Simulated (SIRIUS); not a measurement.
Cu3N:

```
Cu N
1.0
     3.80700    0.00000    0.00000
     0.00000    3.80700    0.00000
     0.00000    0.00000    3.80700
Cu N
3 1
Direct
  0.00000 0.00000 0.50000
  0.00000 0.50000 0.00000
  0.50000 0.00000 0.00000
  0.00000 0.00000 0.00000
```

Base run:

```yaml
Program: SIRIUS 7.10.0
Functional: PBEsol
Potentials_or_basis: PseudoDojo 0.4.1 PBEsol standard (scalar relativistic)
Cutoff: 1254 eV
Density_cutoff: 5016 eV
k_mesh: 7 × 7 × 7
Occupations: fermi-dirac, width 0.05 eV
Spin: no spin polarisation
```

Its results: band gap on the k mesh 0.94 eV; pressure -4.2 GPa.

The run is repeated on the same cell with these changes: potentials or basis from PseudoDojo 0.4.1 PBEsol standard (scalar relativistic) to PseudoDojo 0.4.1 PBE standard (scalar relativistic); k mesh from 7 × 7 × 7 to 3 × 3 × 3. What comes out?

Band gap on the k mesh 1.55 eV, indirect (least direct gap 2.64 eV); pressure -4.9 GPa.

Caveats: some runs use coarse meshes; an odd mesh through Γ misses points on the zone boundary, where band edges often lie; the potentials were made for another functional, which shifts forces and pressure (some runs).

Timing: of two timed runs behind this (PBEsol single point; inputs of 4 atoms), the shorter needed 34 s of wall time and the longer 2.2 min, on one thread of Arm Neoverse V1 or Arm Neoverse V2. The hosts were shared, so the times are rough.
